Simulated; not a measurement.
Density of states of C (P6/mmm, a = 4.775 Å, b = 4.775 Å, c = 4.132 Å, α = 90.00°, β = 90.00°, γ = 120.00°), in states per eV and primitive cell, averaged over bins of 0.4 eV. Level of theory: DFT LDA, scalar-relativistic, plane waves, PAW.

Settings: cutoff 420 eV, Γ-centred mesh 12×12×10 on the computed 10-atom cell, Gaussian smearing of 0.10 eV; no spin polarisation.

The cell is relaxed at this level. The states (both spins) are summed by tetrahedra on a 18×18×15 mesh at the self-consistent density. Energies are bin centres; the table starts no lower than −8 eV and ends at 6 eV, or lower where the solved bands end.

It is a metal at this level.

```tsv
E − E_F (eV)	total	C 2p	C 2s
-7.85	3.37	3.06	0.30
-7.45	3.27	2.98	0.28
-7.05	3.05	2.79	0.24
-6.65	2.88	2.69	0.17
-6.25	3.15	2.98	0.16
-5.85	3.52	3.35	0.16
-5.45	4.46	4.30	0.14
-5.05	2.25	2.16	0.08
-4.65	2.40	2.31	0.08
-4.25	2.61	2.50	0.09
-3.85	2.53	2.39	0.13
-3.45	2.04	1.90	0.12
-3.05	1.72	1.61	0.11
-2.65	2.92	2.76	0.15
-2.25	1.78	1.70	0.07
-1.85	0.43	0.40	0.02
-1.45	0.75	0.71	0.03
-1.05	1.60	1.56	0.03
-0.65	1.36	1.34	0.02
-0.25	0.85	0.81	0.02
0.15	0.80	0.72	0.05
0.55	0.65	0.55	0.06
0.95	0.68	0.58	0.05
1.35	0.83	0.70	0.06
1.75	1.55	1.25	0.15
2.15	2.10	1.65	0.19
2.55	1.74	1.38	0.15
2.95	1.90	1.43	0.19
3.35	1.61	1.19	0.16
3.75	0.87	0.45	0.15
4.15	1.34	0.81	0.20
4.55	1.87	1.30	0.19
4.95	2.70	1.90	0.24
5.35	3.09	1.99	0.35
5.75	2.86	1.84	0.37
```

The columns after the total are the Löwdin projections on the occupied valence shells of the potentials. The rest of the total lies in shells that are empty in the free atom, which aren't projected, and between the atoms.

This form isn't the element's structure at ambient conditions.

Cost: 1 run of about 1.6 core-minutes, on Intel Xeon 6975P-C (Granite Rapids) (shared hosts).